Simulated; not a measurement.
NaNiO2:

```
CELL_PARAMETERS angstrom
1.47259 0.85020 5.17285
-1.47259 0.85020 5.17285
0.00000 -1.70040 5.17285
ATOMIC_POSITIONS crystal
Ni 0.00000 0.00000 0.00000
Na 0.50000 0.50000 0.50000
O 0.73103 0.73103 0.73103
O 0.26897 0.26897 0.26897
```

Measurements of this composition are mostly on another form, of space group No. 12.

Alike in all runs: program unnamed; functional PBE; potentials or basis built-in PAW; cutoff 420 eV (not typed: the program's choice for these potentials); k mesh 10 × 10 × 10; occupations fermi-dirac, width 0.05 eV.

Starts and where they ended:

```csv
start,free energy over the lowest (meV/atom),net moment (μB),site or absolute moments (μB),gap
"collinear spin, random start of up to 0.09 μB",0.0,-1.00,Ni -0.77; Na -0.01; O -0.09,none (metal or under the smearing width)
"collinear spin, ferromagnetic start of up to 1 μB",0.0,1.00,Ni +0.77; Na +0.01; O +0.09,none (metal or under the smearing width)
no spin polarisation,39.5,-,-,none (metal or under the smearing width)
```

Allowing spin polarisation gains 39 meV/atom. A still lower state may exist.

Caveats: semilocal functionals often make such compounds metallic where correlation or magnetic order opens a gap, which also shifts bond lengths; a cell with one magnetic atom can't hold antiferromagnetic order, which such compounds often take (some runs); an odd number of electrons without spin polarisation forces a metal (some runs); a magnetic or distorted state may lie lower (some runs).

Cost: 3 timed runs behind this (PBE single point; inputs of 4 atoms) took 3.4 to 12 s of wall time each, on 2 threads of Arm Neoverse V1. Launch command: `dft run input.yaml --threads 2 --pin off --max-ram 5632MiB --backend cpu --events-out ev --progress --plain --runs-dir out`. The hosts were shared, so the times are rough. The program was a development build.
